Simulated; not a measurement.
## Run, KLaTiO4

Input file of the program:

```yaml
crystal:
  lattice:
    - [3.89849, 0.0, 0.0]
    - [0.0, 3.89849, 0.0]
    - [0.0, 0.0, 13.669147]
  atoms:
    - { symbol: K, position: [0.25, 0.25, 0.595] }
    - { symbol: K, position: [0.75, 0.75, 0.405] }
    - { symbol: La, position: [0.25, 0.25, 0.89446] }
    - { symbol: La, position: [0.75, 0.75, 0.10554] }
    - { symbol: Ti, position: [0.75, 0.75, 0.74203] }
    - { symbol: Ti, position: [0.25, 0.25, 0.25797] }
    - { symbol: O, position: [0.75, 0.25, 0.7723] }
    - { symbol: O, position: [0.25, 0.75, 0.7723] }
    - { symbol: O, position: [0.25, 0.75, 0.2277] }
    - { symbol: O, position: [0.75, 0.25, 0.2277] }
    - { symbol: O, position: [0.25, 0.25, 0.3897] }
    - { symbol: O, position: [0.75, 0.75, 0.6103] }
    - { symbol: O, position: [0.25, 0.25, 0.0681] }
    - { symbol: O, position: [0.75, 0.75, 0.9319] }
  symmetry: { tolerance: 0.0003 }
kpoints:
  mp_grid: { grid: [7, 7, 2], shift: [0, 0, 0] }
  band_path:
    path:
      - [0.0, 0.0, 0.0]
      - [0.0, 0.5, 0.0]
      - [0.5, 0.5, 0.0]
      - [0.0, 0.0, 0.0]
      - [0.0, 0.0, 0.5]
      - [0.0, 0.5, 0.5]
      - [0.5, 0.5, 0.5]
      - [0.0, 0.0, 0.5]
      - [0.0, 0.5, 0.0]
      - [0.0, 0.5, 0.5]
      - [0.5, 0.5, 0.0]
    npoints: 6
magnetization:
  spin_polarized: false
scf:
  occupations: { method: fermi_dirac }
  lower_state_search: "off"
  max_iter: 200
hamiltonian:
  pseudopotentials: { kind: paw }
  xc: pbe
basis:
  ecutwfc: 420
  fft_grid_basis: typed
output:
  forces: true
  stress: true
  eigenvalues: true
  populations: true
  elf: true
  write_potential: true
  volumetric_format: npy
  dos:
    e_range: [-12, 8]
    de: 0.05
    projected: { site_lists: { K: [K], La: [La], O: [O], Ti: [Ti] } }
checkpoint:
  read: saved_state
```

The run starts from an earlier solution of this cell. 

Output (shortened):

```
La: projections on atomic orbitals take those of the free atom [Kr 4d10] 4f0 5s2 5p6 5d1 6s2, of charge +0.00 (hamiltonian.pseudopotentials.projection_atoms); the dataset's partial waves leave at most 1.9e-5 of an orbital's norm unspanned inside its sphere
Pseudopotentials: kind: paw
Pseudopotential: K, paw, valence charge 9, recommended cutoff 420 eV (normal), K.paw
Pseudopotential: La, paw, valence charge 11, recommended cutoff 420 eV (normal), La.paw
Pseudopotential: Ti, paw, valence charge 12, recommended cutoff 420 eV (normal), Ti.paw
Pseudopotential: O, paw, valence charge 6, recommended cutoff 420 eV (normal), O.paw
Functional definition: PBE
  exchange = pbe_x(kappa = kappa, mu = beta*pi^2/3)
  correlation = pbe_c(beta = beta)
Crystal: 14 atoms, lattice volume = 207.747 Å³
Basis set: ecut = 420 eV, 4109 PW (Γ), exchange–correlation on 54×54×192 points (8 copies of the dense FFT grid, shifted against one another)
Bands: 70, of which v1, the nominal top of the filled ones, is band 56 counted from 1 (55 counted from 0)
Symmetry: 16 space group operations
Space group: P4/nmm (ITA 129), of the structure as read, at distance tolerance 1.8e-3 Å
k-points: 20 of 98
Initial density: read from a saved state, or passed on in memory by an earlier SCF of this step, an earlier step, the calling program or the single point that the run made first
Functional: x = pbe(κ = 0.804, μ = 0.2195), c = pbe(β = 0.0667)
SCF iter   1: F=—  Δρ=6.37e-4  dr2=1.39e-3
SCF iter   2: F=—  Δρ=4.33e-4  dr2=3.33e-4
SCF iter   3: F=—  Δρ=2.19e-4  dr2=1.90e-4
SCF iter   4: F=—  Δρ=7.58e-5  dr2=1.66e-5
SCF iter   5: F=—  Δρ=4.44e-5  dr2=3.80e-6
SCF iter   6: F=—  Δρ=2.00e-5  dr2=4.55e-7
SCF iter   7: F=-25136.5134 eV  Δρ=4.10e-6  dr2=4.09e-8
Free energy (F): -25136.5134 eV
Harris-Foulkes:  -25136.5134 eV  (|F-HF|=4.73e-8)
Internal energy: -25136.5134 eV  (E = F + TS)
E sigma→0 (E₀):  -25136.5134 eV
Entropy (-TS):    0.0000 eV (-0.001 meV/atom)
Fermi energy:    9.0330 eV
--- Per-component energies (eV) ---
  E_band       = -613.4008
  E_kinetic    = 2834.9227
  E_local      = -7285.0133  (includes V_loc(G=0)·N_el)
  E_nonlocal   = 606.8802
  E_hartree    = 2831.9744
  E_xc         = -1340.3731
  E_vxc        = -1629.8824  (∫ρ·V_xc dr)
  E_paw        = -15750.7493  (= ΣΔE_a)
  E_vpaw       = -804.2807  (= ΣTr[D̂ρ^β])
  E_aug_tail   = 0.0198  (compensation charges beyond the density's cutoff)
  E_ewald      = -7034.1749
  E_smearing   =  0.0000  (= −TS)
--- Stress (GPa, compression-positive) ---
       -2.9205       0.0000       0.0000
        0.0000      -2.9205       0.0000
        0.0000       0.0000      -5.7289
  P = ⅓ Tr σ = -3.8566 GPa (-38.566 kbar)
--- Löwdin populations: 14 sites ---
  site symbol       q [e]
     0      K      8.1939
     1      K      8.1939
     2     La     10.0868
     3     La     10.0868
     4     Ti     10.7042
     5     Ti     10.7042
     6      O      6.6663
     7      O      6.6663
     8      O      6.6663
     9      O      6.6663
    10      O      6.8066
    11      O      6.8066
    12      O      6.6701
    13      O      6.6701
  spilling = 0.0037 (of n_electrons = 112.0000)
```

Origin: a database entry at a rescaled volume. Caveats: f levels without a U or exact exchange are poorly placed.

Time and hardware: the run behind this (14 atoms in its input) took 72 s of wall time on one thread (processor not recorded). The program was a development build.
